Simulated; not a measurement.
Debugging a calculation of NbAs$_{2}$

The input below was meant for crystalline NbAs$_{2}$, with PBE, plane waves and PAW.

```yaml
crystal:
  lattice:
    - [4.6785, -1.69115, 0.0]
    - [4.6785, 1.69115, 0.0]
    - [-3.83223, 0.0, 6.78449]
  atoms:
    - { symbol: Nb, position: [0.8444, 0.8444, 0.3044] }
    - { symbol: Nb, position: [0.1556, 0.1556, 0.6956] }
    - { symbol: As, position: [0.0729, 0.2069, 0.0257] }
    - { symbol: As, position: [0.7931, 0.9271, 0.9743] }
    - { symbol: As, position: [0.6068, 0.5828, 0.3928] }
    - { symbol: As, position: [0.4172, 0.3932, 0.6072] }
basis:
  ecutwfc: 420
kpoints:
  mp_grid: { grid: [12, 12, 6] }
  mesh: [4, 4, 4]
hamiltonian:
  xc: pbe
scf:
  occupations: { method: gaussian, width: 0.1 }
output:
  forces: true
  stress: true
  eigenvalues: true
```

Command:

```bash
dft run input.yaml --threads 1 --pin off --max-ram 2560MiB --backend cpu --events-out ev --progress --plain --runs-dir out
```

Output, shortened:

```text
Error: YAML parse error: error: line 17 column 3: unknown field `mesh`, expected one of mp_grid, list, band_path, initial_grid, further_shifts
  --> <input>:17:3
   |
15 | kpoints:
16 |   mp_grid: { grid: [12, 12, 6] }
17 |   mesh: [4, 4, 4]
   |   ^ unknown field `mesh`, expected one of mp_grid, list, band_path, initial_grid, further_shifts
18 | hamiltonian:
19 |   xc: pbe
   |
```

Task: Which fault does the input hold?
A. A key that the program doesn't know
B. Spin-orbit coupling without non-collinear spin
C. A cutoff far under the potentials' need
D. A functional's name that the program doesn't know
E. Lattice vectors converted from bohr twice

Result: A. The parser takes only the keys that it knows. The cure is the key removed, its setting being given under the right name.

The change to the input:

```diff
 kpoints:
-  mesh: [4, 4, 4]
```

The mended run converges, with a largest force of 1.049 eV/Å, no gap.

Time of the mended run: 4.7 min on 1 thread of Intel(R) Xeon(R) Processor @ 2.50GHz (Skylake/Cascade Lake), on a shared host, peak memory 1.1 GiB.